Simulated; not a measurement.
## How much do the gradients of KLiBeF4 depend on the method?

Cell: a computed structure from the Materials Project (it need not be an observed phase).

```xyz
14
Lattice="5.0148 0.0000 0.0000 -2.5074 4.3429 0.0000 0.0000 0.0000 8.5705" Properties=species:S:1:pos:R:3 pbc="T T T"
K     0.0000    0.0000    8.5539
K     0.0000    0.0000    4.2686
Li    0.0000    2.8953    6.8794
Li    2.5074    1.4476    2.5941
Be    2.5074    1.4476    5.9624
Be    0.0000    2.8953    1.6772
F     3.2398    0.1690    6.4423
F    -0.7411    1.6217    2.1570
F     2.5074    1.4476    4.4099
F     0.0000    2.8953    0.1246
F     3.2485    2.7212    6.4423
F    -0.7324    4.1739    2.1570
F     1.4735    2.8902    2.1570
F     1.0339    1.4527    6.4423
```

Atom numbers follow the list; atoms alike are taken as one site, whose name carries the number of the first.

First run. The numbers come from a DFT calculation (PBE, plane waves and PAW, scalar-relativistic, 420 eV cutoff, Γ-centred 5×5×3 k-points, Fermi–Dirac smearing 0.02 eV).

```csv
site,atom,V_zz (10²¹ V/m²),η
K,1,-1.80,0.00
Li,3,0.057,0.00
Be,5,0.046,0.00
F7,7,5.50,0.09
F9,9,5.76,0.00
```

Second run. The same atoms and settings, except that the functional is r2SCAN and the cutoff is 500 eV.

(1) What does the second run give?

## Answers

(1) 

```csv
site,atom,V_zz,η,change of V_zz
K,1,-1.88,0.00,-0.08
Li,3,0.058,0.00,0.00
Be,5,0.044,0.00,0.00
F7,7,5.37,0.10,-0.13
F9,9,5.59,0.00,-0.17
```

The largest change of V_zz is on F9, from 5.76 to 5.59. In per cent, |V_zz| changes by +4 on K, -3 to -2 on F (all sites that start above 0.5).

With these PAW files V_zz is typically within 2 to 3 % of all-electron values, but misses above 10 % occur on Li.

Of two timed runs behind this (inputs of 14 atoms), the shorter needed 23 s of wall time and the longer 51 s, on one thread of Arm Neoverse N1. Launch command: `dft run input.yaml --threads 1 --pin off --max-ram 2560MiB --backend cpu --events-out ev --progress --plain --runs-dir out`. The hosts were shared with other jobs. The program was a development build.
